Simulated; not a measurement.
A run of the program:

File input.yaml:

```yaml
crystal:
  lattice: { a: 2.9194, b: 2.9194, c: 4.713, alpha: 90.0, beta: 90.0, gamma: 120.0 }
  space_group: 164
  reduce_to_primitive: true
  atoms:
    - { symbol: Ti, wyckoff: "2d", position: [0.3333333333, 0.6666666667, 0.72126] }
    - { symbol: O, wyckoff: "1a", position: [0.0, 0.0, 0.0] }
hamiltonian:
  xc: rpbe
  pseudopotentials: { kind: nc, accuracy: stringent }
  dispersion: d3bj
kpoints:
  mp_grid: { grid: [10, 10, 6] }
scf:
  occupations: { method: cold, width: 0.1 }
output:
  forces: true
  stress: true
  eigenvalues: true
  write_density: true
  write_potential: true
  elf: true
  volumetric_format: npy
```

Potentials or basis: PseudoDojo stringent (PBE files).

The run is started by

```console
$ dft run input.yaml --threads 2 --pin off --max-ram 5120MiB --backend cpu --events-out ev --progress --plain --runs-dir out
```

Hardware: 2 threads of Arm Neoverse V2, with other jobs on the host.

Question: Estimate the wall time of this run.

Answer: It took 6.2 s on 2 threads of Arm Neoverse V2 (shared host), peak memory 0.44 GiB. Counts: scf iterations 8, plane waves 3501, k points 72, bands 19.
